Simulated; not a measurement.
What is wrong with this input? (MnGa₄)

Someone meant to compute MnGa₄ with r2SCAN, plane waves and PAW and wrote this input.

```yaml
crystal:
  lattice:
    - [-2.77186439, 2.77186439, 2.77186439]
    - [2.77186439, -2.77186439, 2.77186439]
    - [2.77186439, 2.77186439, -2.77186439]
  atoms:
    - { symbol: Mn, position: [0.0, 0.0, 0.0], spin: 1.26 }
    - { symbol: Ga, position: [0.0, 0.0, 0.5] }
    - { symbol: Ga, position: [0.0, 0.5, 0.0] }
    - { symbol: Ga, position: [0.5, 0.0, 0.0] }
    - { symbol: Ga, position: [0.5, 0.5, 0.5] }
basis:
  ecutwfc: 500
kpoints:
  mp_grid: { grid: [10, 10, 10] }
hamiltonian:
  xc: r2scan
  hubbard: { sites: [{ species: Fe, l: d, u_eff: 4.0 }] }
scf:
  occupations: { method: gaussian, width: 0.1 }
output:
  forces: true
  stress: true
  eigenvalues: true
  populations: true
magnetization:
  spin_polarized: true
```

Command:

```bash
dft run input.yaml --threads 1 --pin off --max-ram 2560MiB --backend cpu --events-out ev --progress --plain --runs-dir out
```

The program printed:

```text
Error: inconsistent input (hamiltonian.hubbard.sites[].species, crystal.atoms): hamiltonian.hubbard: Fe is not a species of this cell
```

Task: What is wrong, and how is it cured?

Result: The fault is a Hubbard U on a species that isn't in the cell. The entry names no atom of the cell. The cure is the entry removed.

The change to the input (which also takes the starting moments of the reference run):

```diff
 crystal:
   atoms:
-    - { symbol: Mn, position: [0.0, 0.0, 0.0], spin: 1.26 }
+    - { symbol: Mn, position: [0.0, 0.0, 0.0], spin: 1.24 }
 hamiltonian:
-  hubbard: { sites: [{ species: Fe, l: d, u_eff: 4.0 }] }
```

The mended run converges, with a pressure of 0.18 GPa, no gap, site moments (μB) Mn +1.14.

The mended run took 95 s on 1 thread of Arm Neoverse V1, on a shared host, peak memory 0.79 GiB.